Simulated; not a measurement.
The system is NaGdSe2.

```xyz
4
Lattice="2.0854 1.2040 6.9123 -2.0854 1.2040 6.9123 0.0000 -2.4080 6.9123" Properties=species:S:1:pos:R:3 pbc="T T T"
Gd    0.0000    0.0000    0.0000
Se    0.0000    0.0000    5.2976
Se    0.0000    0.0000   15.4394
Na    0.0000    0.0000   10.3685
```

The cell comes from a database or a generator and needn't be the stable form of this composition.

* Program: an electronic-structure code
* Task: single point
* Functional: PBEsol
* Potentials or basis: built-in PAW
* Cutoff: 420 eV (not typed: the program's choice for these potentials)
* k mesh: 8 × 8 × 8
* Occupations: fermi-dirac, width 0.05 eV
* Spin: collinear spin, ferromagnetic start
* Starting moments: [7.0, 0.0, 0.0, 0.0] μB

On this cell: pressure -1.5 GPa; largest force 0.202 eV/Å; net moment 7.00 μB per cell; site moments Gd +6.91; Se -0.01; Na -0.00 μB; band gap on the k mesh 1.27 eV, indirect (least direct gap 1.28 eV).

The same run follows on a disturbed copy (atoms moved at random, drawn with an rms of 0.05 Å):

```
Gd Se Na
1.0
     2.08535    1.20398    6.91235
    -2.08535    1.20398    6.91235
     0.00000   -2.40796    6.91235
Gd Se Na
1 2 1
Direct
  0.00016 0.00541 0.99216
  0.25919 0.25810 0.25580
  0.73108 0.76230 0.73931
  0.49940 0.49659 0.50365
```

**Question.** What does the disturbed cell give?

**Answer.** The energy moves by +1.6 meV/atom; pressure -1.0 GPa; largest force 0.292 eV/Å; net moment 7.00 μB per cell; site moments Gd +6.90; Se -0.01, -0.00; Na -0.00 μB; band gap on the k mesh 1.31 eV, indirect (least direct gap 1.32 eV).

Forces on the atoms (eV/Å):
```
Gd  -0.065 -0.065  0.277
Se  -0.091  0.043 -0.114
Se   0.201 -0.009 -0.149
Na  -0.045  0.032 -0.014
```

Stress tensor (GPa, compression positive):
```
-1.15  0.18  0.48
 0.18 -1.07 -0.07
 0.48 -0.07 -0.71
```

Caveats: spin-orbit coupling is left out, which moves the levels of the heavy elements; a cell with one magnetic atom can't hold antiferromagnetic order, which such compounds often take; without U or exact exchange the f levels are misplaced, which can shift volumes; the PAW data sets come from PBE, with cores solved anew for the run's functional, which leaves a small shift of forces and pressure.

A k mesh can miss the band edges.

Of two timed runs behind this (PBEsol single point; inputs of 4 atoms), the shorter took 25 s of wall time and the longer 2.8 min, on one thread of Intel Xeon at 2.3 GHz. Launch command: `dft run input.yaml --threads 1 --pin off --max-ram 3584MiB --backend cpu --events-out ev --progress --plain --runs-dir out`. The hosts were shared, so the times are rough. The program was a development build.
